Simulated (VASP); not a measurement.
# SnS (Fm-3m) in VASP: notebook

One crystal, SnS, is run at these levels: PBEsol+D3(BJ); tasks: relaxation of cell and atoms.

Everything below comes from runs of VASP 6.6.1. Logs are shortened: lines on timing, memory, paths and dates and some standing lists are left out, and cuts for length are marked.

## Step 1: The structure

The structure is cubic, space group Fm-3m (No. 225). The conventional cell has a = 5.800 Å, b = 5.800 Å, c = 5.800 Å, α = 90.00°, β = 90.00°, γ = 90.00°. Around Sn (site symmetry m-3m) lie 6 S at 2.90 Å. S (site symmetry m-3m) has 6 Sn at 2.90 Å as nearest neighbours.

Measurements of this composition are mostly on another form, of space group No. 62.

## Step 2: Relaxation of cell and atoms, PBEsol+D3(BJ)

File INCAR:

```
  ALGO = Normal
  EDIFF = 1E-7
  EDIFFG = -0.002
  ENCUT = 520
  GGA = PS
  IBRION = 2
  ISIF = 3
  ISMEAR = 0
  IVDW = 12
  LASPH = T
  LCHARG = F
  LREAL = F
  LWAVE = F
  NELM = 80
  NSW = 80
  PREC = Accurate
  SIGMA = 0.02
```

File KPOINTS:

```
k-points
0
Gamma
  10 10 10
```

File POSCAR:

```
SnS
1.0
    0.0000000000      2.9000000000      2.9000000000
    2.9000000000      0.0000000000      2.9000000000
    2.9000000000      2.9000000000      0.0000000000
Sn S
1 1
Direct
    0.5000000000      0.5000000000      0.5000000000
    0.0000000000      0.0000000000      0.0000000000
```

Potentials or basis: VASP PAW PBE potentials, release 64 (Sn_d, S).

The run is started by

```bash
cat potpaw_PBE.64/Sn_d/POTCAR potpaw_PBE.64/S/POTCAR > POTCAR
mpirun -np 1 vasp_std > vasp.out
```

OUTCAR:

```text
EDIFF = 1E-7
   EDIFFG = -0.002
   ENCUT = 520
   GGA = PS
   IBRION = 2
   ISIF = 3
   ISMEAR = 0
   IVDW = 12
   LASPH = T
   LREAL = F
   NELM = 80
   NSW = 80
   PREC = Accurate
 IVDW          = 12

 ion  position               nearest neighbor table
   1  0.500  0.500  0.500-   2 2.90   2 2.90   2 2.90   2 2.90   2 2.90   2 2.90
   2  0.000  0.000  0.000-   1 2.90   1 2.90   1 2.90   1 2.90   1 2.90   1 2.90

  LATTYP: Found a face centered cubic cell.
 ALAT       =     5.8000000000

  Lattice vectors:

 A1 = (   0.0000000000,   2.9000000000,   2.9000000000)
 A2 = (   2.9000000000,   0.0000000000,   2.9000000000)
 A3 = (   2.9000000000,   2.9000000000,   0.0000000000)

Analysis of symmetry for initial positions (statically):
=====================================================================
 Subroutine PRICEL returns:
 Original cell was already a primitive cell.

 Routine SETGRP: Setting up the symmetry group for a
 face centered cubic supercell.

 Subroutine GETGRP returns: Found 48 space group operations
 (whereof 48 operations were pure point group operations)
 out of a pool of 48 trial point group operations.

The static configuration has the point symmetry O_h .

Analysis of symmetry for dynamics (positions and initial velocities):
=====================================================================
 Subroutine PRICEL returns:
 Original cell was already a primitive cell.

 Routine SETGRP: Setting up the symmetry group for a
 face centered cubic supercell.

 Subroutine GETGRP returns: Found 48 space group operations
 (whereof 48 operations were pure point group operations)
 out of a pool of 48 trial point group operations.

The dynamic configuration has the point symmetry O_h .

 Subroutine INISYM returns: Found 48 space group operations
 (whereof 48 operations are pure point group operations),
 and found     1 'primitive' translations

----------------------------------------------------------------------------------------

                                     Primitive cell

  volume of cell :      48.7780

  direct lattice vectors                    reciprocal lattice vectors
     0.000000000  2.900000000  2.900000000    -0.172413793  0.172413793  0.172413793
     2.900000000  0.000000000  2.900000000     0.172413793 -0.172413793  0.172413793
     2.900000000  2.900000000  0.000000000     0.172413793  0.172413793 -0.172413793

  length of vectors
     4.101219331  4.101219331  4.101219331     0.298629450  0.298629450  0.298629450

  position of ions in fractional coordinates (direct lattice)
     0.500000000  0.500000000  0.500000000
     0.000000000  0.000000000  0.000000000

  ion indices of the primitive-cell ions
   primitive index   ion index
                 1           1
                 2           2

----------------------------------------------------------------------------------------

 KPOINTS: k-points

Automatic generation of k-mesh.
 Grid dimensions read from file:
 generate k-points for:   10   10   10

 Generating k-lattice:

  Cartesian coordinates                     Fractional coordinates (reciprocal lattice)
    -0.017241379  0.017241379  0.017241379     0.100000000  0.000000000  0.000000000
     0.017241379 -0.017241379  0.017241379     0.000000000  0.100000000  0.000000000
     0.017241379  0.017241379 -0.017241379     0.000000000  0.000000000  0.100000000

  Length of vectors
     0.029862945  0.029862945  0.029862945

  Shift w.r.t. Gamma in fractional coordinates (k-lattice)
     0.000000000  0.000000000  0.000000000

 Subroutine IBZKPT returns following result:
 ===========================================

 Found     47 irreducible k-points:

 Following reciprocal coordinates:
            Coordinates               Weight
  0.000000  0.000000  0.000000      1.000000
  0.100000  0.000000  0.000000      8.000000
  0.200000  0.000000  0.000000      8.000000
  0.300000  0.000000  0.000000      8.000000
  0.400000  0.000000  0.000000      8.000000
  0.500000  0.000000  0.000000      4.000000
[... 16 lines left out ...]
  0.300000  0.300000  0.000000      6.000000
  0.400000  0.300000  0.000000     24.000000
 [... further k-points ...]
   k-points           NKPTS =     47   k-points in BZ     NKDIM =     47   number of bands    NBANDS=     14
   number of dos      NEDOS =    301   number of ions     NIONS =      2
   total plane-waves  NPLWV =  32768
   dimension x,y,z NGX =    32 NGY =   32 NGZ =   32
   dimension x,y,z NGXF=    64 NGYF=   64 NGZF=   64
   ions per type =               1   1
   NGX,Y,Z   is equivalent  to a cutoff of  12.97, 12.97, 12.97 a.u.
   NGXF,Y,Z  is equivalent  to a cutoff of  25.94, 25.94, 25.94 a.u.
 SYSTEM =  unknown system
   PREC   = accura    normal or accurate (medium, high low for compatibility)
   ISTART =      0    job   : 0-new  1-cont  2-samecut
   ICHARG =      2    charge: 1-file 2-atom 10-const
   ISPIN  =      1    spin polarized calculation?
   LNONCOLLINEAR =      F non collinear calculations
   LSORBIT =      F    spin-orbit coupling
   LASPH  =      T    aspherical Exc in radial PAW
   ENCUT  =  520.0 eV  38.22 Ry    6.18 a.u.   7.63  7.63  7.63*2*pi/ulx,y,z
   NELM   =     80;   NELMIN=  2; NELMDL= -5     # of ELM steps
   EDIFF  = 0.1E-06   stopping-criterion for ELM
   LREAL  =      F    real-space projection
   EDIFFG = -.2E-02   stopping-criterion for IOM
   NSW    =     80    number of steps for IOM
   IBRION =      2    ionic relax: 0-MD 1-quasi-New 2-CG
   NFREE  =      1    steps in history (QN), initial steepest desc. (CG)
   ISIF   =      3    stress and relaxation
   ISYM   =      2    0-nonsym 1-usesym 2-fastsym
   POTIM  = 0.5000    time-step for ionic-motion
   TEBEG  =    0.0;   TEEND  =   0.0 temperature during run
   PSTRESS=    0.0 pullay stress
   NELECT =      20.0000    total number of electrons
   NUPDOWN=      -1.0000    fix difference up-down
   EMIN   =  10.00;   EMAX   =-10.00  energy-range for DOS
   EFERMI =   0.00;   METHOD = LEGACY
   ISMEAR =     0;   SIGMA  =   0.02  broadening in eV -4-tet -1-fermi 0-gaus
   EFERMI_NEDOS =   21; number of points for ismear=-14 and -15
   IALGO  =     38    algorithm
   IMIX   =      4    mixing-type and parameters
     AMIX     =   0.40;   BMIX     =  1.00
     AMIX_MAG =   1.60;   BMIX_MAG =  1.00
  volume/ion in A,a.u.               =      24.39       164.59
  Fermi-wavevector in a.u.,A,eV,Ry     =   1.216214  2.298312 20.125434  1.479178
  Thomas-Fermi vector in A             =   2.351576
   LORBIT       =      0    0 simple, 1 ext, 2 COOP (PROOUT), +10 PAW based schemes
   GGA     = PS    functional components
   LHFCALC =     F    Hartree Fock is set to
   AEXX    =    0.0000 exact exchange contribution
   IVDW    =    12    specifies the selected vdW correction
   LEPSILON=     F    determine dielectric tensor
   LRPA    =     F    only Hartree local field effects (RPA)
 conjugate gradient relaxation of ions
 non-spin polarized calculation
 Gauss-broadening in eV      SIGMA  =   0.02
  energy-cutoff  :      520.00
  volume of cell :       48.78
 maximum number of plane-waves:      1363
   NGX = 15   NGY = 15   NGZ = 15

--------------------------------------- Ionic step        1  -------------------------------------------

 number of electron      19.9999995 magnetization

 Free energy of the ion-electron system (eV)
  ---------------------------------------------------
  ext. energy  EPLUGINS =         0.00000000
  ---------------------------------------------------
  free energy    TOTEN  =        -9.50530548 eV

  energy without entropy =       -9.50530548  energy(sigma->0) =       -9.50530548

------------------------ aborting loop because EDIFF is reached ----------------------------------------

 Edisp (eV)   -0.60688

 E8    (eV) :    -0.3969

  FORCE on cell =-STRESS in cart. coord.  units (eV):
  Direction    XX          YY          ZZ          XY          YZ          ZX
  --------------------------------------------------------------------------------------
  -------------------------------------------------------------------------------------
  Total      -1.13726    -1.13726    -1.13726     0.00000     0.00000     0.00000
  in kB     -37.35467   -37.35467   -37.35467     0.00000     0.00000     0.00000
  external pressure =      -37.35 kB  Pullay stress =        0.00 kB
[... 61 lines left out ...]
  energy  without entropy=      -10.1460991400  energy(sigma->0) =      -10.14609914

--------------------------------------- Ionic step        3  -------------------------------------------

 number of electron      20.0000004 magnetization

 Free energy of the ion-electron system (eV)
  ---------------------------------------------------
  ext. energy  EPLUGINS =         0.00000000
  ---------------------------------------------------
  free energy    TOTEN  =        -9.50125040 eV

  energy without entropy =       -9.50125040  energy(sigma->0) =       -9.50125040

 E-fermi :   7.3963     XC(G=0): -10.3111

 val. band max:        7.2503286304   @ k =  -0.4000   0.1000   0.0000
 cond. band min:       7.6844498502   @ k =  -0.4000   0.1000   0.0000
 fundamental gap:      0.4341212198
 Fermi energy:         7.3963214920

 k-point     1 :       0.0000    0.0000    0.0000
  band No.  band energies     occupation
      1     -14.2315      2.00000
      2     -14.2315      2.00000
      3     -14.2315      2.00000
      4     -14.2270      2.00000
      5     -14.2270      2.00000
      6      -7.2265      2.00000
      7       2.6759      2.00000
      8       4.4798      2.00000
      9       4.4798      2.00000
     10       4.4798      2.00000
     11      12.3612      0.00000
     12      12.3612      0.00000
     13      12.3612      0.00000
     14      13.0694      0.00000
[... 375 lines left out ...]
 k-point    24 :       0.4000    0.3000    0.0000
  band No.  band energies     occupation
      1     -14.2667      2.00000
      2     -14.2406      2.00000
      3     -14.2179      2.00000
      4     -14.2047      2.00000
      5     -14.2027      2.00000
      6      -5.9415      2.00000
      7       0.2128      2.00000
      8       2.9126      2.00000
      9       3.3132      2.00000
     10       4.0127      2.00000
     11      10.4229      0.00000
     12      11.1674      0.00000
     13      12.1091      0.00000
     14      12.6031      0.00000

 [... further k-points ...]

------------------------ aborting loop because EDIFF is reached ----------------------------------------

 Edisp (eV)   -0.64829

 E8    (eV) :    -0.4240

  FORCE on cell =-STRESS in cart. coord.  units (eV):
  Direction    XX          YY          ZZ          XY          YZ          ZX
  --------------------------------------------------------------------------------------
  -------------------------------------------------------------------------------------
  Total       0.00172     0.00172     0.00172     0.00000     0.00000     0.00000
  in kB       0.06039     0.06039     0.06039     0.00000     0.00000     0.00000
  external pressure =        0.06 kB  Pullay stress =        0.00 kB
[... 17 lines left out ...]
  FREE ENERGIE OF THE ION-ELECTRON SYSTEM (eV)
  ---------------------------------------------------
  free  energy   TOTEN  =       -10.1495390015 eV

  energy  without entropy=      -10.1495390015  energy(sigma->0) =      -10.14953900

 reached required accuracy - stopping structural energy minimisation
```

Run time: 24 s. Hardware: 1 thread of Intel Xeon 6975P-C (Granite Rapids), shared host; peak memory 0.21 GiB.

What came out:

- Free energy: -10.1495 eV
- Relaxed volume: 22.87 Å³/atom
- Relaxed cell: a = 4.014 Å, b = 4.014 Å, c = 4.014 Å, α = 60.00°, β = 60.00°, γ = 60.00°
- Space group after relaxing (to 0.05 Å): Fm-3m (No. 225)
- Energy gained by relaxing: 18.7 meV/atom
- Ionic steps: 3
- Pressure after relaxing: 0.0 GPa
- Band gap on the k mesh: 0.43 eV, direct
- Dispersion energy per atom: -0.324 eV

The path:
```tsv
step	energy change (eV)	largest force (eV/Å)	pressure (GPa)	volume (Å³)
1	0.0000	0.0000	-3.74	48.78
2	-0.0339	0.0000	1.31	44.87
3	-0.0373	0.0000	0.01	45.73
```

Final structure:
```
Sn S
1.0
     0.00000    2.83837    2.83837
     2.83837    0.00000    2.83837
     2.83837    2.83837    0.00000
Sn S
1 1
Direct
  0.50000 0.50000 0.50000
  0.00000 0.00000 0.00000
```

Caveat: the PAW data sets were made with another functional, which shifts forces and pressure a little; spin-orbit coupling is left out, which moves the levels of the heavy elements. A k mesh can miss the band edges.

## Step 3: Relaxation of cell and atoms, PBEsol+D3(BJ)

This run uses another cell than the first one, of 22.87 Å³/atom, 0.938 times its volume.

INCAR is that of step 2.

KPOINTS is that of step 2.

File POSCAR:

```
SnS                                     
1.0
    0.0000000000      2.8383709541      2.8383709541
    2.8383709541      0.0000000000      2.8383709541
    2.8383709541      2.8383709541      0.0000000000
  Sn              S             
     1     1
Direct
     0.5000000000000000    0.5000000000000000    0.5000000000000000
     0.0000000000000000    0.0000000000000000    0.0000000000000000
```

Potentials or basis: VASP PAW PBE potentials, release 64 (Sn_d, S).

The run is started by

```bash
cat potpaw_PBE.64/Sn_d/POTCAR potpaw_PBE.64/S/POTCAR > POTCAR
mpirun -np 1 vasp_std > vasp.out
```

Wall time 23 s (1 thread of Intel Xeon 6975P-C (Granite Rapids), shared host); peak memory 0.19 GiB.

Results (log left out):

```
Free energy                            : -10.1483 eV
Relaxed volume                         : 22.86 Å³/atom
Relaxed cell                           : a = 4.014 Å, b = 4.014 Å, c = 4.014 Å, α = 60.00°, β = 60.00°, γ = 60.00°
Space group after relaxing (to 0.05 Å) : Fm-3m (No. 225)
Energy gained by relaxing              : 0.0 meV/atom
Ionic steps                            : 3
Pressure after relaxing                : 0.0 GPa
Band gap on the k mesh                 : 0.43 eV, direct
Dispersion energy per atom             : -0.324 eV
```

Final structure:
```
CELL_PARAMETERS angstrom
0.00000 2.83822 2.83822
2.83822 0.00000 2.83822
2.83822 2.83822 0.00000
ATOMIC_POSITIONS crystal
Sn 0.50000 0.50000 0.50000
S 0.00000 0.00000 0.00000
```

Levels at points of the mesh, in eV from the valence-band top:
| k point | band 7 | band 8 | band 9 | band 10 | band 11 | band 12 | band 13 | band 14 |
| --- | --- | --- | --- | --- | --- | --- | --- | --- |
| (0.00, 0.00, 0.00) | -4.57 | -2.77 | -2.77 | -2.77 | 5.11 | 5.11 | 5.11 | 5.82 |
| (0.50, 0.00, 0.00) | -8.65 | -2.53 | -2.53 | -0.10 | 0.96 | 1.38 | 1.38 | 8.39 |
| (0.50, 0.50, 0.00) | -6.35 | -5.86 | -4.29 | -4.29 | 2.70 | 5.84 | 5.84 | 5.89 |

Caveat: the PAW data sets were made with another functional, which shifts forces and pressure a little; spin-orbit coupling is left out, which moves the levels of the heavy elements. A k mesh can miss the band edges.
